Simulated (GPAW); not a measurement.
# SiC (P6_3mc) in GPAW: settings compared, part 2 of 2

GPAW 26.7.0. The steps go on from the part before.

### 5 Single point, PBE

The input, run.py:

```python
from ase.dft.bandgap import bandgap
from ase.io import write
from ase.spacegroup import crystal
from ase.units import GPa
from gpaw import GPAW, PW

# Si 2a
# Si 2b
# C 2a
# C 2b
atoms = crystal(['Si', 'Si', 'C', 'C'],
                basis=[[0.0, 0.0, 0.18789438],
                       [0.3333333333, 0.6666666667, 0.43784198],
                       [0.0, 0.0, 0.00046005],
                       [0.3333333333, 0.6666666667, 0.24980259]],
                spacegroup=186, setting=1,  # P6_3mc
                cellpar=[3.07569415, 3.07569415, 10.07064648, 90.0, 90.0, 120.0],
                primitive_cell=True)

calc = GPAW(mode=PW(250),
            xc='PBE',
            kpts={'size': (6, 6, 2), 'gamma': True},
            occupations={'name': 'fermi-dirac', 'width': 0.05},
            nbands=32,
            convergence={'density': 1e-05, 'energy': 1e-05},
            maxiter=75,
            txt='gpaw.txt')
atoms.calc = calc
energy = atoms.get_potential_energy()
forces = atoms.get_forces()
stress = atoms.get_stress()
calc.write('gs.gpw')
write('result.traj', atoms)
print(f'Energy: {energy:.6f} eV')
print('Forces (eV/A):')
print(forces.round(4))
print('Stress (GPa):', (stress / GPa).round(3))
print('Fermi level:', round(calc.get_fermi_level(), 4), 'eV')
print(f'Gap: {bandgap(calc)[0]:.4f} eV, direct: {bandgap(calc, direct=True)[0]:.4f} eV')
```

Potentials or basis: GPAW PAW data sets (gpaw-data 1.2.1), pw.

Started as:

```
$ OMP_NUM_THREADS=1 python run.py
```

It took 5.9 s on 1 thread of Intel Xeon 6975P-C (Granite Rapids), shared host; peak memory 0.15 GiB.

These settings aren't checked as converged: the numbers below hold their error.

Results:

| Item | Value |
| --- | --- |
| Free energy | -53.7082 eV |
| Pressure | -21.5 GPa |
| Largest force | 0.010 eV/Å |
| Band gap on the k mesh | 1.97 eV, indirect (least direct gap 3.12 eV) |

Caveat: the k mesh is coarse; the cutoff is short for stress and forces, so pressures can be off by a GPa or more.

### 6 Relaxation of cell and atoms, RPBE+D4, target pressure 2 GPa, at which the enthalpy is minimised

The input, run.py:

```python
from ase.calculators.mixing import SumCalculator
from ase.filters import FrechetCellFilter
from ase.io import read, write
from ase.optimize import BFGS
from ase.units import GPa
from dftd4.ase import DFTD4
from gpaw import GPAW, PW

atoms = read('SiC.cif')

calc = GPAW(mode=PW(800),
            xc='RPBE',
            kpts={'size': (6, 6, 2), 'gamma': True},
            occupations={'name': 'fermi-dirac', 'width': 0.05},
            nbands=32,
            convergence={'density': 1e-05, 'energy': 1e-05},
            maxiter=150,
            txt='gpaw.txt')
atoms.calc = SumCalculator([calc, DFTD4(method='rpbe')])
opt = BFGS(FrechetCellFilter(atoms, scalar_pressure=2 * GPa), trajectory='relax.traj', logfile='-')
done = opt.run(fmax=0.05, steps=40)
calc.write('gs.gpw')
write('result.traj', atoms)
print('Converged:', done)
print('Cell:', atoms.cell.cellpar().round(4))
print('Volume:', round(atoms.get_volume(), 4))
print(atoms.get_scaled_positions().round(5))
```

The input, SiC.cif:

```cif
data_SiC
_cell_length_a 3.07569415
_cell_length_b 3.07569415
_cell_length_c 10.07064648
_cell_angle_alpha 90.00000000
_cell_angle_beta 90.00000000
_cell_angle_gamma 120.00000000
_space_group_name_H-M_alt 'P1'
_space_group_name_Hall 'P 1'
_space_group_IT_number 1
loop_
_space_group_symop_operation_xyz
'x,y,z'
loop_
_atom_site_label
_atom_site_type_symbol
_atom_site_symmetry_multiplicity
_atom_site_Wyckoff_symbol
_atom_site_fract_x
_atom_site_fract_y
_atom_site_fract_z
_atom_site_occupancy
Si1 Si 1 a 0.0000000000 0.0000000000 0.1878943800 1
Si2 Si 1 a 0.0000000000 0.0000000000 0.6878943800 1
Si3 Si 1 a 0.3333333333 0.6666666667 0.4378419800 1
Si4 Si 1 a 0.6666666667 0.3333333333 0.9378419800 1
C1 C 1 a 0.0000000000 0.0000000000 0.0004600500 1
C2 C 1 a 0.0000000000 0.0000000000 0.5004600500 1
C3 C 1 a 0.3333333333 0.6666666667 0.2498025900 1
C4 C 1 a 0.6666666667 0.3333333333 0.7498025900 1
```

Potentials or basis: the program's PAW data sets (release 1.2.1) made for this functional, pw.

Started as:

```
$ OMP_NUM_THREADS=1 python run.py
```

Wall time 94 s (1 thread of Intel Xeon 6975P-C (Granite Rapids), shared host); peak memory 0.35 GiB.

Results (log left out):

| Quantity | Value |
| --- | --- |
| Free energy | -62.4083 eV |
| Relaxed volume | 10.15 Å³/atom |
| Relaxed cell | a = 3.059 Å, b = 3.059 Å, c = 10.015 Å, α = 90.00°, β = 90.00°, γ = 120.00° |
| Space group after relaxing (to 0.05 Å) | P6_3mc (No. 186) |
| Energy change on relaxing (the enthalpy is what falls) | +0.5 meV/atom |
| Ionic steps | 3 |
| Pressure after relaxing | 2.0 GPa |
| Largest force after relaxing | 0.025 eV/Å |
| Band gap on the k mesh | 2.23 eV, indirect (least direct gap 3.36 eV) |
| Dispersion energy per atom | -0.727 eV |

Forces on the atoms (eV/Å):
```
Si   0.001  0.000  0.014
Si  -0.001  0.000  0.015
Si   0.000  0.000  0.006
Si   0.000  0.000  0.007
C    0.000  0.000 -0.025
C    0.000  0.000 -0.025
C   -0.001  0.000  0.003
C    0.001  0.000  0.003
```

Step by step:
```csv
step,energy change (eV),largest force (eV/Å),pressure (GPa),volume (Å³)
1,0.0000,0.0083,-1.57,82.50
2,-0.0007,0.0042,-1.30,82.40
3,0.0037,0.0248,2.04,81.18
```

Final structure:
```
CELL_PARAMETERS angstrom
3.05941 0.00000 0.00000
-1.52971 2.64953 0.00000
0.00000 0.00000 10.01527
ATOMIC_POSITIONS crystal
Si 0.00000 0.00000 0.18786
Si 0.00000 0.00000 0.68786
Si 0.33334 0.66666 0.43781
Si 0.66666 0.33334 0.93781
C 0.00000 0.00000 0.00055
C 0.00000 0.00000 0.50055
C 0.33334 0.66666 0.24978
C 0.66666 0.33334 0.74978
```

Levels at points of the mesh, in eV from the valence-band top:
| k point | band 12 | band 13 | band 14 | band 15 | band 16 | band 17 | band 18 | band 19 | band 20 | band 21 |
| --- | --- | --- | --- | --- | --- | --- | --- | --- | --- | --- |
| (0.00, 0.00, 0.00) | -0.59 | -0.59 | -0.06 | 0.00 | 0.00 | 5.28 | 5.86 | 6.52 | 6.53 | 7.10 |
| (0.00, 0.00, 0.50) | -1.05 | -0.21 | -0.21 | -0.21 | -0.21 | 5.49 | 5.49 | 6.97 | 6.97 | 7.19 |
| (0.50, 0.00, 0.00) | -2.42 | -2.39 | -2.25 | -1.60 | -1.13 | 2.23 | 2.38 | 4.31 | 4.89 | 5.41 |
| (0.50, 0.00, 0.50) | -3.07 | -2.54 | -2.54 | -1.57 | -1.57 | 2.66 | 2.66 | 4.28 | 4.28 | 6.28 |
| (0.50, 0.50, 0.00) | -2.42 | -2.39 | -2.25 | -1.60 | -1.13 | 2.23 | 2.38 | 4.31 | 4.89 | 5.41 |
| (0.50, 0.50, 0.50) | -3.07 | -2.54 | -2.54 | -1.57 | -1.57 | 2.66 | 2.66 | 4.28 | 4.28 | 6.28 |

Caveat: the k mesh is coarse; the real-space grid changes only in steps as the cell moves.

### 7 Summary

| task | level | potentials or basis | cell | k mesh | eigensolver | maxiter | optimizer | fmax | max steps | other keys | gap on the mesh (eV) | pressure (GPa) | relaxed volume (Å³/atom) | largest force (eV/Å) |
| --- | --- | --- | --- | --- | --- | --- | --- | --- | --- | --- | --- | --- | --- | --- |
| relaxation of cell and atoms | revTPSS+D4 | GPAW PAW data sets (gpaw-data 1.2.1), pw | relaxed | 6 × 6 × 2 | davidson | 150 | LBFGS | 0.02 eV/Å | 100 | - | 2.10 | 0.0 | 10.20 | 0.01 |
| single point | PBE | GPAW PAW data sets (gpaw-data 1.2.1), pw | as given | 5 × 5 × 2 | - | 60 | - | - | - | several, not listed | 2.55 | 5.2 | - | 0.01 |
| relaxation of cell and atoms | revPBE+D3 | the program's PAW data sets (release 1.2.1) made for this functional, pw | relaxed | 6 × 6 × 2 | - | 150 | BFGS | 0.05 eV/Å | 100 | - | 2.23 | 0.1 | 10.48 | 0.05 |
| relaxation of cell and atoms | RPBE+D4 | the program's PAW data sets (release 1.2.1) made for this functional, pw | relaxed to 2 GPa | 6 × 6 × 2 | - | 150 | BFGS | 0.05 eV/Å | 40 | - | 2.23 | 2.0 | - | 0.02 |

Alike in all rows: no spin polarisation; cutoff (eV) 800; smearing fermi-dirac 0.05 eV; the mesh is coarse, so values aren't converged.

Caveats: some runs use coarse meshes; the real-space grid changes only in steps as the cell moves (some runs); the PAW data sets were made with another functional, which shifts forces and pressure a little (some runs); an odd mesh through Γ misses points on the zone boundary, where band edges often lie (some runs).

Total energies depend on the potentials used, so only differences within one code and one set of settings carry meaning.
